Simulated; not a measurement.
Input and command of a plane-wave DFT calculation:

```yaml
crystal:
  lattice:
    - [-1.9685174501, 2.5593791035, 3.0036012763]
    - [1.9685174501, -2.5593791035, 3.0036012763]
    - [1.9685174501, 2.5593791035, -3.0036012763]
  atoms:
    - { symbol: Li, position: [0.7548403406, 0.7548403406, 0.0] }
    - { symbol: Li, position: [0.2451596594, 0.2451596594, 0.0] }
    - { symbol: C, position: [0.6162073613, 0.0, 0.6162073613] }
    - { symbol: C, position: [0.3837926387, 0.0, 0.3837926387] }
basis:
  ecutwfc: 420
kpoints:
  mp_grid: { grid: [6, 6, 6] }
hamiltonian:
  xc: pbe
scf:
  occupations: { method: gaussian, width: 0.1 }
output:
  forces: true
  stress: true
  eigenvalues: true
```

```bash
dft run input.yaml --threads 2 --pin off --max-ram 5120MiB --backend cpu --events-out ev --progress --plain --runs-dir out
```

Processor: AMD EPYC 7R43 64-Core Processor (Zen 3), 2 threads, on a host shared with other jobs.

Question: Estimate time, memory and problem size.

Answer: About 1.1 s on 2 threads of AMD EPYC 7R43 64-Core Processor (Zen 3) (shared host), peak memory 0.38 GiB. It solves 11 bands at 46 k points (the mesh reduced by the symmetry that the task leaves, which can be less than the crystal's) with about 1181 plane waves, in 6 SCF iterations.